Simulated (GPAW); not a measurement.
# MnI2 (P-3m1) in GPAW: G0W0 quasiparticle levels with PBEsol

Aim: the G0W0 quasiparticle levels of MnI2 with PBEsol.

Program: GPAW 26.7.0. These are calculated values, not measurements. Logs are shortened: lines on timing, memory, paths and dates and some standing lists are left out, and cuts for length are marked. The log counts tension as positive stress, the text compression.

## (1) Starting point

Symmetry: P-3m1, No. 164, trigonal system. The conventional cell has a = 4.160 Å, b = 4.160 Å, c = 6.820 Å, α = 90.00°, β = 90.00°, γ = 120.00°. I (site symmetry 3m) is surrounded by 3 Mn at 2.95 Å. Mn (site symmetry -3m) has 6 I at 2.95 Å as nearest neighbours.

## (2) G0W0 quasiparticle levels, PBEsol, collinear spin, ferromagnetic start

run.py

```python
import json
import numpy as np
from ase import Atoms
from ase.dft.bandgap import bandgap
from ase.io import write
from gpaw import GPAW, PW, setup_paths
from gpaw.response.g0w0 import G0W0

setup_paths.insert(0, '.')

atoms = Atoms(['I', 'I', 'Mn'],
              cell=[[4.16, 0.0, 0.0],
                    [-2.08, 3.6026656797, 0.0],
                    [0.0, 0.0, 6.82]],
              scaled_positions=[[0.6666666667, 0.3333333333, 0.75],
                                [0.3333333333, 0.6666666667, 0.25],
                                [0.0, 0.0, 0.0]],
              pbc=True)
atoms.set_initial_magnetic_moments([0.0, 0.0, 5.0])

calc = GPAW(mode=PW(450),
            xc='PBEsol',
            kpts={'size': (4, 4, 2), 'gamma': True},
            occupations={'name': 'fermi-dirac', 'width': 0.001},
            nbands=27,
            convergence={'density': 0.0001},
            maxiter=150,
            txt='gpaw.txt')
atoms.calc = calc
energy = atoms.get_potential_energy()
calc.write('gs.gpw')
write('result.traj', atoms)
print(f'Energy: {energy:.6f} eV')
print('Moments:', calc.get_magnetic_moments().round(3))
print('Fermi level:', round(calc.get_fermi_level(), 4), 'eV')
print(f'Gap: {bandgap(calc)[0]:.4f} eV, direct: {bandgap(calc, direct=True)[0]:.4f} eV')

calc.diagonalize_full_hamiltonian(nbands=170)
calc.write('full.gpw', mode='all')

ibz = calc.get_ibz_k_points()
gap, vbm, cbm = bandgap(calc, output=None)
gap, direct, _ = bandgap(calc, direct=True, output=None)
gamma = int(np.abs(ibz).sum(1).argmin())
kpts = sorted({gamma, vbm[1], cbm[1], direct[1]})
gw = G0W0(calc='full.gpw',
          filename='gw',
          ecut=80,
          ecut_extrapolation=True,
          kpts=kpts,
          integrate_gamma='WS',
          bands=(12, 18),
          ppa=True)
gw.calculate()
results = {mode: {key: np.asarray(r[key]).tolist() for key in ['f', 'eps', 'vxc', 'exx', 'sigma', 'Z', 'qp', 'sigma_eskn']}
           for mode, r in gw.all_results.items()}
json.dump({'kpts': ibz[kpts].tolist(), 'results': results}, open('gw.json', 'w'))
for mode, r in results.items():
    f, qp = np.array(r['f']), np.array(r['qp'])
    print(mode, 'quasiparticle energies (eV):')
    print(qp.round(3))
    print(mode, 'gap:', round(qp[f < 0.5].min() - qp[f > 0.5].max(), 4), 'eV')
```

Potentials or basis: PAW data sets generated in the run's folder for this functional, pw.

Launch:

```
$ gpaw-setup -x -f PBEsol I Mn
$ OMP_NUM_THREADS=1 python run.py
```

gpaw.txt:

```text
__  _  _
 | _ |_)|_||  |
 |__||  | ||/\| - 26.7.0

Input parameters:
  mode=PW(ecut=450.00000000000006),
  convergence={'density': 0.0001},
  kpts=MonkhorstPack(size=(4, 4, 2), gamma=True),
  maxiter=150,
  nbands=27,
  occupations=Occupations(name='fermi-dirac', width=0.001),
  xc=XC(name='PBEsol')

Diagonalizing LCAO Hamiltonian
Converting LCAO to pw mode

             I

         I

       Mn

Atoms  # Å, Bohr magnetons
|   | symbol |         x |        y |        z |    initial magnetic moments |
|---|--------|-----------|----------|----------|-----------------------------|
| 0 |      I |  2.080000 | 1.200889 | 5.115000 | ( 0.0000,  0.0000,  0.0000) |
| 1 |      I | -0.000000 | 2.401777 | 1.705000 | ( 0.0000,  0.0000,  0.0000) |
| 2 |     Mn |  0.000000 | 0.000000 | 0.000000 | ( 0.0000,  0.0000,  5.0000) |

Unit cell  # Å
| periodic |         x |        y |        z |  lengths |     angles |
|----------|-----------|----------|----------|----------|------------|
|      yes |  4.160000 | 0.000000 | 0.000000 | 4.160000 |  90.000000 |
|      yes | -2.080000 | 3.602666 | 0.000000 | 4.160000 |  90.000000 |
|      yes |  0.000000 | 0.000000 | 6.820000 | 6.820000 | 120.000000 |

Number of symmetries: 12
Symmetry operations  # r_c * U_cc + t_c -> r_c
|    | kind |            matrix            |
|----|------|------------------------------|
|  0 |  σ   |  1, 1, 0,  0,-1, 0,  0, 0, 1 |
|  1 |  S6  |  1, 1, 0, -1, 0, 0,  0, 0,-1 |
|  2 |  E   |  1, 0, 0,  0, 1, 0,  0, 0, 1 |
|  3 |  C2  |  1, 0, 0, -1,-1, 0,  0, 0,-1 |
|  4 |  C2  |  0, 1, 0,  1, 0, 0,  0, 0,-1 |
|  5 |  C3  |  0, 1, 0, -1,-1, 0,  0, 0, 1 |
|  6 |  S6  |  0,-1, 0,  1, 1, 0,  0, 0,-1 |
|  7 |  σ   |  0,-1, 0, -1, 0, 0,  0, 0, 1 |
|  8 |  σ   | -1, 0, 0,  1, 1, 0,  0, 0, 1 |
|  9 |  i   | -1, 0, 0,  0,-1, 0,  0, 0,-1 |
| 10 |  C3  | -1,-1, 0,  1, 0, 0,  0, 0, 1 |
| 11 |  C2  | -1,-1, 0,  0, 1, 0,  0, 0,-1 |

BZ-sampling:
  Number of BZ points: 32
  Number of IBZ points: 8

  Monkhorst-Pack size: [4, 4, 2]
  Monkhorst-Pack shift: [0.125, 0.125, 0.25]

K-points  # in reciprocal-cell coordinates
|   |                                coordinates |     weight |
|---|--------------------------------------------|------------|
| 0 | (  0.00000000,   0.00000000,   0.00000000) | 0.03125000 |
| 1 | (  0.00000000,   0.00000000,   0.50000000) | 0.03125000 |
| 2 | (  0.25000000,   0.00000000,   0.00000000) | 0.18750000 |
| 3 | (  0.25000000,   0.00000000,   0.50000000) | 0.18750000 |
| 4 | (  0.50000000,   0.25000000,   0.00000000) | 0.18750000 |
| 5 | (  0.50000000,   0.25000000,   0.50000000) | 0.18750000 |
| 6 | (  0.50000000,   0.50000000,   0.00000000) | 0.09375000 |
| 7 | (  0.50000000,   0.50000000,   0.50000000) | 0.09375000 |

Plane wave coefficients: 2221
Cutoff: 450.00000000000006 eV

Spin-components: 2 (collinear spins)
Bands:           27
Projectors:      16
Spin-degeneracy: 1
Datatype:        complex128

Parallelization:
  kpt:    1
  domain: 1
  band:   1

Density:
  Valence electrons: 29.0
  Components: 2
  Grid points: [21 21 35]
  Charge: 0.0  # |e|

Potential:
  Grid points: [21 21 35]

species:
  I:
    name:    Iodine
    Z:       53.0
    valence: 7
    core:    46
    charge:  0.0  # [|e|]
    compensation charges:
      type: gauss
      rc: 0.37  # [Å]
      lmax: 2
    cutoffs:
      filter: 2.06  # [Å]
      core: 2.90  # [Å]
    projectors
    | kind |    occ | energy [eV] | rcut [Å] |
    |------|--------|-------------|----------|
    |   5s |  2.000 |     -17.423 |    1.164 |
    |   5p |  5.000 |      -7.100 |    1.164 |
    |    s |        |       9.788 |    1.164 |
    |    p |        |      20.112 |    1.164 |
    |    d |        |       0.000 |    1.164 |

    Using partial waves for I as LCAO basis

  Mn:
    name:    Manganese
    Z:       25.0
    valence: 15
    core:    10
    charge:  0.0  # [|e|]
    compensation charges:
      type: gauss
      rc: 0.38  # [Å]
      lmax: 2
    cutoffs:
      filter: 2.14  # [Å]
      core: 0.86  # [Å]
    projectors
    | kind |    occ | energy [eV] | rcut [Å] |
    |------|--------|-------------|----------|
    |   3s |  2.000 |     -85.624 |    1.275 |
    |   4s |  2.000 |      -5.124 |    1.275 |
    |   3p |  6.000 |     -54.486 |    1.281 |
    |   4p |  0.000 |      -1.348 |    1.281 |
    |   3d |  5.000 |      -6.794 |    1.138 |
    |    d |        |      20.417 |    1.138 |

    Using partial waves for Mn as LCAO basis

Reference energy: -418403.313245  # eV

eigensolver:
  PPCG
  Converge bands: occupied
  niter=2

density mixing:
  MSR1-Mixer
  Pratt-step length: 0.05
  Maximum mixing coefficient: 0.75
  Old densities: 10
  SVD Regularization: 0.005
  Good broyden scale: 1.0
  Trust region scale: 1.0
  Backstep threshold: 4.0
  History deletion threshold: 6.0
  Fourier metric: weight=20.0, sigma=0.015

occupation numbers:
  Fermi-Dirac:
    width: 0.0010  # eV

poisson solver:
  ecut: 3600.0000000000005  # eV

xc functional:
  name: PBEsol with 2 nearest neighbor stencil

convergence criteria:
- Maximum integral of absolute [dens]ity change: 0.0001 electrons / valence electron
- Maximum [total energy] change in last 3 cyles: 0.0005 eV / valence electron
- Maximum integral of absolute [eigenst]ate change: 4e-08 eV^2 / valence electron
maximum number of iterations: 150

SCF iterations
|iter     | |      energy | eigst |  dens |  magmom |
|---------|-|-------------|-------|-------|---------|
|iter:   1| |  -14.776972 | -0.23 |       |  +5.0028|
|iter:   2| |  -14.743776 | -2.24 | -1.23 |  +5.0027|
|iter:   3| |  -14.704961 | -2.53 | -1.27 |  +5.0014|
|iter:   4| |  -14.711820 | -3.12 | -1.56 |  +5.0004|
|iter:   5| |  -14.714741c| -3.98 | -2.05 |  +5.0001|
|iter:   6| |  -14.715067c| -4.46 | -2.43 |  +5.0000|
|iter:   7| |  -14.715043c| -5.76 | -3.03 |  +5.0000|
|iter:   8| |  -14.715051c| -6.02 | -3.38 |  +5.0000|
|iter:   9| |  -14.715051c| -7.78c| -4.28c|  +5.0000|

Converged in 9 steps
Energy contributions relative to reference atoms: (reference = -418403.313245)

Energy contributions:
  Kinetic:          15.824213
  Coulomb:         -13.709735
  Zero:              0.091616
  External:          0.000000
  Xc:              -16.921145
  Entropy:          -0.000000
  Spinorbit:         0.000000
  ----------------------------
  Free energy:     -14.715051
  Extrapolated:    -14.715051

dipole moment: (-4.573751, -7.921969, -14.996625)  # |e|*Ang

Total magnetic moment: (0.000000, 0.000000, 4.999999)

Local magnetic moments
|        x |        y |        z |
|----------|----------|----------|
| 0.000000 | 0.000000 | 0.076489 |  # I    0
| 0.000000 | 0.000000 | 0.076489 |  # I    1
| 0.000000 | 0.000000 | 4.283285 |  # Mn   2

Fermi level: 3.741
Eigenvalues  # (at kpt = [0.000, 0.000, 0.000])
| band index |      eig [eV] | occ [0-1] |      eig [eV] | occ [0-1] |
|------------|---------------|-----------|---------------|-----------|
|          0 |       -77.683 |     1.000 |       -72.942 |     1.000 |
|        ... |               |           |               |           |
|          7 |         0.075 |     1.000 |         1.682 |     1.000 |
|          8 |         0.075 |     1.000 |         1.682 |     1.000 |
|          9 |         0.834 |     1.000 |         2.649 |     1.000 |
|         10 |         0.834 |     1.000 |         2.649 |     1.000 |
|         11 |         1.036 |     1.000 |         2.703 |     1.000 |
|         12 |         2.511 |     1.000 |         4.835 |     0.000 |
|         13 |         2.511 |     1.000 |         4.837 |     0.000 |
|         14 |         2.577 |     1.000 |         4.899 |     0.000 |
|         15 |         3.279 |     1.000 |         5.706 |     0.000 |
|         16 |         3.279 |     1.000 |         5.706 |     0.000 |
|         17 |         5.947 |     0.000 |         6.698 |     0.000 |
|         18 |         7.284 |     0.000 |         7.688 |     0.000 |
|         19 |         9.430 |     0.000 |        10.170 |     0.000 |
|         20 |         9.430 |     0.000 |        10.170 |     0.000 |
|         21 |        11.270 |     0.000 |        11.976 |     0.000 |
|        ... |               |           |               |           |
|         26 |        13.151 |     0.000 |        13.647 |     0.000 |

Gap: 1.083 eV
Transition (v -> c):
  (s=0, k=1, n=16, [0.00, 0.00, 0.50]) -> (s=1, k=6, n=12, [0.50, 0.50, 0.00])
Direct/indirect transitions are different
Direct gap: 1.225 eV
Transition at: (s=0->1, k=6, n=16, [0.50, 0.50, 0.00])
# Writing to gs.gpw (mode='')

Matrix size: 2221x2221
# Writing to full.gpw (mode='all')
```

gw.w.txt:

```text
FrequencyGridDescriptor(from 0.000+0.000j to 0.000+27.211j eV, 2 points)
FrequencyGridDescriptor(from 0.000+0.000j to 0.000+27.211j eV, 2 points)

WARNING:
The current GW implementation cannot handle intraband screening.
This results in poor k-point convergence for metals
BZ k-points: Symmetries present (total): 12
[... 153 lines left out ...]
  17   0.000   5.947 -12.802  -8.543  -3.614  -0.224   0.817   6.474
[... 41 lines left out ...]
k-point 2 (6): (0.500, 0.500, 0.000)                GW
band       f     eps     vxc     exx   sigma  dsigma       Z      qp
                                                                   GW
  12   0.000   4.516 -19.930 -10.706  -7.057  -0.343   0.745   6.129
  13   0.000   5.208 -24.171 -12.742  -8.514  -0.394   0.717   7.299
  14   0.000   5.241 -23.370 -12.218  -8.378  -0.380   0.725   7.251
  15   0.000   5.758 -23.525 -13.600  -7.327  -0.354   0.738   7.676
  16   0.000   5.875 -24.125 -14.354  -7.189  -0.349   0.741   7.789
  17   0.000   7.456 -14.015  -8.194  -5.008  -0.211   0.825   8.128
```

Run time: 13 min. Hardware: 1 thread of Arm Neoverse V2, shared host; peak memory 0.69 GiB.

Results:

| Item | Value |
| --- | --- |
| Free energy | -14.7151 eV |
| Band gap on the k mesh, mean-field level | 1.08 eV, indirect (least direct gap 1.22 eV) |
| Net moment | 5.00 μB per cell |
| Site moments | I +0.08; Mn +4.28 μB |
| Quasiparticle gap | 3.37 eV |
| Least direct quasiparticle gap | 3.53 eV |

Caveat: the k mesh is coarse (spacing up to 0.46 Å⁻¹), so the values aren't converged; the quasiparticle gap is taken among the few k points that were corrected; the long-wavelength limit can be off by several per cent where d states take part; spin-orbit coupling is left out, which moves the levels of the heavy elements. A k mesh can miss the band edges.
